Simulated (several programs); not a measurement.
What each method gives for CdIn2Se4 (I-4)

A 7-atom cell of CdIn2Se4 (I-4) from a materials database, relaxed with r2SCAN in the unnamed code, was computed with several methods. The symmetry is I-4 (No. 82, tetragonal); conventional cell a = 5.941 Å, c = 11.659 Å, 29.40 Å³ an atom. Cd has 4 Se at 2.67 Å; In has 4 Se at 2.61 Å; Se has 2 In at 2.61 Å and 1 Cd at 2.67 Å. The values are computed, spin-unpolarised, and not measurements.

```cif
data_structure
_symmetry_space_group_name_H-M 'P 1'
_symmetry_Int_Tables_number 1
_cell_length_a 7.1854
_cell_length_b 7.1854
_cell_length_c 7.1854
_cell_angle_alpha 131.159
_cell_angle_beta 131.159
_cell_angle_gamma 71.560
_cell_volume 205.77
loop_
_atom_site_label
_atom_site_type_symbol
_atom_site_fract_x
_atom_site_fract_y
_atom_site_fract_z
_atom_site_occupancy
Cd1 Cd 0.00000 0.00000 0.00000 1
In1 In 0.50000 0.50000 0.00000 1
In2 In 0.25000 0.75000 0.50000 1
Se1 Se 0.86437 0.37316 0.96559 1
Se2 Se 0.62684 0.59243 0.49121 1
Se3 Se 0.10123 0.13563 0.50879 1
Se4 Se 0.40757 0.89877 0.03441 1
```

Gaps and times are for a single point on this cell; volume and bulk modulus come from each method's own relaxation or energy curve at fixed shape, which is too stiff where a cell has free coordinates or axes. Times are rough, from shared hosts (AMD EPYC 7R13 Processor; Arm Neoverse V2; NVIDIA H100 80GB HBM3), and each method has its own mesh and cell size. A double dagger marks a value from a curve with shape and coordinates held. A star marks a curve whose lowest point is an end point. PM6 (MOPAC), PM7 (MOPAC), GFN2-xTB (tblite) treat a cluster of cells at its zone centre, which samples few k points: where these miss a band edge, the gap comes out too large for that reason alone. Gaps from k meshes are read at a limited set of points (mesh, symmetry points, PBE's band edges), so each method's own least gap may be somewhat smaller. xTB and the PM methods were fitted mostly to molecules, and can miss a solid's gap by electronvolts. Minimal bases can be far off for gaps. Times of the plane-wave rungs are withheld (a dash), since they come from other jobs, hosts and meshes; the meshes of hybrids and Hartree-Fock don't converge their gaps to the digits shown. GLLB-SC's gap includes the derivative discontinuity. d marks a direct gap, i an indirect one (no mark: not told apart), a dash a value that wasn't computed or didn't pass its checks.

| method | kind | gap (eV) | own volume (Å³/atom) | bulk modulus (GPa) | atoms computed | processor time |
| --- | --- | --- | --- | --- | --- | --- |
| PBEsol | semilocal | – | 28.19 | – | 7 | – |
| PM6 (MOPAC) | semi-empirical | 3.41 | – | – | cluster | – |
| PM7 (MOPAC) | semi-empirical | 5.79 | 30.03‡ | 63‡ | cluster | – |
| GFN2-xTB (tblite) | tight binding | 2.02 | 29.19‡ | 38‡ | cluster | – |
| light PBE (260 eV, its own mesh) | light plane-wave | 1.02 d | – | – | 7 | 5.7 s |
| PBE/SZV (CP2K) | small basis | 1.09 d | 32.85*‡ | – | 7 | – |
| PBE+SOC | semilocal | 0.91 d | – | – | 7 | – |
| LDA | semilocal | 0.81 d | – | – | 7 | – |
| PBE/DZVP (CP2K) | small basis | 1.03 d | 30.74‡ | 46‡ | 7 | – |
| PBE | semilocal | 1.03 d | 30.37 | 46‡ | 7 | – |
| r2SCAN | semilocal | 1.46 d | 29.40 | 53‡ | 7 | – |
| GLLB-SC (GPAW) | model potential | 2.00 | – | – | 7 | – |
| PBE0 | hybrid | 2.48 d | – | – | 7 | – |
| HSE06 | hybrid | 1.87 d | – | – | 7 | – |

Against HSE06 (1.87 eV) the nearest gap at the points sampled is that of GLLB-SC (GPAW) (+0.13 eV) and the farthest that of PM7 (MOPAC) (+3.92 eV). HSE06 is only a yardstick of convenience, and nearness to it can be luck.

Volumes against r2SCAN's: PBEsol -4.1 %, PBE +3.3 %.

Runs without a result: GFN1-xTB (tblite) (single point).

Only the rows marked +SOC include spin-orbit coupling.
